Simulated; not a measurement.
CaH$_{2}$O$_{2}$: a prediction, then the measurements

Method: DFT r2SCAN, scalar-relativistic, plane waves, PAW.

Settings: cutoff 500 eV, Γ-centred mesh 9×9×6 on the computed 5-atom cell, Gaussian smearing of 0.02 eV; no spin polarisation.

Relaxed structure, symmetry kept:

```
Ca H O
1.0
     3.58384    0.00000    0.00000
    -1.79192    3.10370    0.00000
     0.00000    0.00000    4.83764
Ca H O
1 2 2
Direct
  0.00000 0.00000 0.00000
  0.33333 0.66667 0.56467
  0.66667 0.33333 0.43533
  0.33333 0.66667 0.76363
  0.66667 0.33333 0.23637
```

```
Space group                                                                                                                                 : P-3m1 (No. 164)
Volume per atom                                                                                                                             : 10.76 Å³
Formation energy from the elements' standard states (uncorrected)                                                                           : -2.017 eV/atom
Generalised Kohn–Sham band gap                                                                                                              : 4.90 eV, direct at Γ
Löwdin character of the top 1 eV of the valence band                                                                                        : O 2p 96 %
Löwdin character of the lowest 1 eV of the conduction band                                                                                  : Ca 4s 39 %, H 1s 23 %, O 2s 19 %, O 2p 9 %, unprojected 9 %
Electron masses at the edge by Cartesian direction of the standard setting (m_e; degenerate bands sorted by energy; no spin-orbit coupling) : x: 0.48; y: 0.48; z: 0.54
Hole masses at the edge by Cartesian direction of the standard setting (m_e; degenerate bands sorted by energy; no spin-orbit coupling)     : x: 3.3, 0.61; y: 3.3, 0.61; z: 3.5, 3.5
Bulk modulus                                                                                                                                : 33 GPa
Its pressure derivative                                                                                                                     : 8.7
Bader charges (e)                                                                                                                           : Ca (1 in the cell) 1.62, H (2 in the cell) 0.55, O (2 in the cell) -1.37
```

**Measured values to compare with.**

From “Study on Pyrolysis Characteristics of Phosphate Tailings under H2O Atmosphere”, 2024, pmc:11084758, for a powder of CaH2O2: lattice constant a 3.59186 ± 0.00007 Å; lattice constant c 4.9213 ± 0.0002 Å.

Measured lattice constant a of CaH2O2: 3.59186 Å (powder; the paper above). This calculation gives 3.584 Å (-0.2 %). Measured lattice constant c of CaH2O2: 4.9213 Å (powder; the paper above). This calculation gives 4.838 Å (-1.7 %). The calculation is for 0 K without zero-point motion.

Cost: 8 runs of about 5.4 core-minutes in all, on AMD EPYC 7R43 (Zen 3) (shared hosts).